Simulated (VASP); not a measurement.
# CdTe: relaxation with set parts of the cell free, by free to move

CdTe, P1 (no. 1), 8 atoms in the cell. PBE, constrained relaxation; PAW potentials Te, Cd (PBE set).

| Free to move | Volume (Å³/atom) | Pressure in a fresh run at the final cell (GPa) | Pressure printed at the end of the relaxation (GPa) | Ionic steps, all stages | Electronic steps, all stages | Time (s) |
|---|---|---|---|---|---|---|
| atoms | 33.455 | 3.23 | 3.23 | 12 | 85 | 102 |
| atoms, shape and volume | 36.023 | 0.02 | 0.02 | 21 | 160 | 191 |
| atoms and shape at fixed volume | 33.455 | 3.23 | 3.23 | 14 | 107 | 119 |
| atoms and volume | 36.049 | 0.00 | 0.02 | 24 | 166 | 204 |
| atoms and the z components of the lattice | 35.417 | 0.62 | 0.63 | 19 | 145 | 170 |
| atoms and the x and y components of the lattice | 35.841 | 0.19 | 0.20 | 20 | 148 | 177 |
| atoms and the y and z components of the lattice | 35.809 | 0.23 | 0.23 | 18 | 136 | 161 |

Limits: the start was distorted on purpose (random strain, atoms moved at random), so the space group given is the start's and not the crystal's.

## Input of the first row

INCAR.step1:
```
SYSTEM = CdTe
ALGO = Normal
EDIFF = 1E-6
EDIFFG = -0.01
ENCUT = 400
IBRION = 2
ISIF = 2
ISMEAR = 0
KPAR = 8
LASPH = .TRUE.
LCHARG = .FALSE.
LREAL = .FALSE.
LWAVE = .FALSE.
NELM = 100
NSW = 60
POTIM = 0.5
PREC = Accurate
SIGMA = 0.05
```

INCAR.step3, as INCAR.step1 but for:
```
- EDIFFG = -0.01
- IBRION = 2
- NSW = 60
- POTIM = 0.5
+ NSW = 0
```

KPOINTS:
```
k-points
0
Gamma
  3 3 3
```

POSCAR.step1:
```
CdTe
1.0
    6.4321520000     -0.0154330000     -0.0066190000
   -0.0154330000      6.4680330000      0.0329310000
   -0.0066190000      0.0329310000      6.4333690000
Te Cd
4 4
Direct
    0.2546480000      0.2529930000      0.2506440000
    0.2427680000      0.7535960000      0.7514800000
    0.7482890000      0.2512600000      0.7508900000
    0.7542770000      0.7472770000      0.2522030000
   -0.0031490000     -0.0041010000     -0.0052110000
    0.0064730000      0.4973590000      0.4961560000
    0.4965240000     -0.0047810000      0.4983220000
    0.5001720000      0.5063970000      0.0055170000
```

POSCAR.step3:
```
CdTe
1.0
    6.4321520000     -0.0154330000     -0.0066190000
   -0.0154330000      6.4680330000      0.0329310000
   -0.0066190000      0.0329310000      6.4333690000
Te Cd
4 4
Direct
    0.2510697992      0.2484203651      0.2478015129
    0.2465811453      0.7505429221      0.7511510465
    0.7457151131      0.2520967317      0.7498133297
    0.7520063910      0.7498296181      0.2532905700
    0.9975940108      0.0018277081      0.9979490881
    0.0047026899      0.4951020540      0.4991640233
    0.5004266755      0.9976744291      0.4998470296
    0.5019061751      0.5045061718      0.0009843999
```

Commands (each step's output is kept before the next begins):
```
cat potpaw_PBE.64/Te/POTCAR potpaw_PBE.64/Cd/POTCAR > POTCAR
cp INCAR.step1 INCAR
cp POSCAR.step1 POSCAR
mpirun -np 8 vasp_std > vasp.out
cp CONTCAR POSCAR
mpirun -np 8 vasp_std > vasp.out
cp CONTCAR POSCAR
cp INCAR.step3 INCAR
cp POSCAR.step3 POSCAR
mpirun -np 8 vasp_std > vasp.out
```

Changes of the last row against the first:
```
(steps 1 and 2)
- ISIF = 2
+ ISIF = 3
+ LATTICE_CONSTRAINTS = .FALSE. .TRUE. .TRUE.
```

VASP 6.6.1 took 102 s on 8 cores (AMD EPYC 7R13 (Zen 3)), a shared host.
